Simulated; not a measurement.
Wanted: the native input for a run.

- Task: single point
- Functional: PBEsol
- Potentials or basis: built-in PAW
- Cutoff: 420 eV (not typed: the program's choice for these potentials)
- k mesh: 10 × 10 × 10
- Occupations: fermi-dirac, width 0.05 eV
- Spin: collinear spin, ferromagnetic start
- Starting moments: [1.0, 0.0, 0.0, 0.0] μB

The system is NaNiO2.

```xyz
4
Lattice="1.4726 0.8502 5.1728 -1.4726 0.8502 5.1728 0.0000 -1.7004 5.1728" Properties=species:S:1:pos:R:3 pbc="T T T"
Ni    0.0000    0.0000    0.0000
Na    0.0000    0.0000    7.7593
O     0.0000    0.0000   11.3446
O     0.0000    0.0000    4.1740
```

Measurements of this composition are mostly on another form, of space group No. 12.

The input as run:

input.yaml

```yaml
crystal:
  lattice:
    - [1.4725919176, 0.85020134, 5.1728483878]
    - [-1.4725919176, 0.85020134, 5.1728483878]
    - [0.0, -1.70040268, 5.1728483878]
  atoms:
    - { symbol: Ni, position: [0.0, 0.0, 0.0], spin: 1.0 }
    - { symbol: Na, position: [0.5, 0.5, 0.5] }
    - { symbol: O, position: [0.73103433, 0.73103433, 0.73103433] }
    - { symbol: O, position: [0.26896567, 0.26896567, 0.26896567] }
hamiltonian:
  xc: pbesol
  pseudopotentials: { kind: paw }
magnetization:
  spin_polarized: true
kpoints:
  mp_grid: { grid: [10, 10, 10] }
scf:
  occupations: { method: fermi_dirac, width: 0.05 }
output:
  forces: true
  stress: true
  eigenvalues: true
```

Potentials or basis: built-in PAW.

Command:

```console
$ dft run input.yaml --threads 2 --pin off --max-ram 5632MiB --backend cpu --events-out ev --progress --plain --runs-dir out
```

Results of the run:

```yaml
Pressure: -1.2 GPa
Largest_force: 0.315 eV/Å
Band_gap_on_the_k_mesh: none (metal or under the smearing width)
Net_moment: 1.00 μB per cell
Absolute_moment: 1.02 μB per cell
Site_moments: Ni +0.74; Na +0.01; O +0.10 μB
```

Caveat: the pressure holds a Pulay correction of +0.7 GPa for the finite cutoff; a cell with one magnetic atom can't hold antiferromagnetic order, which such compounds often take; semilocal functionals often make such compounds metallic where correlation or magnetic order opens a gap, which also shifts bond lengths; the PAW data sets come from PBE, with cores solved anew for the run's functional, which leaves a small shift of forces and pressure.

It took 11 s on 2 threads of Arm Neoverse V1, with other jobs on the host, peak memory 0.45 GiB.
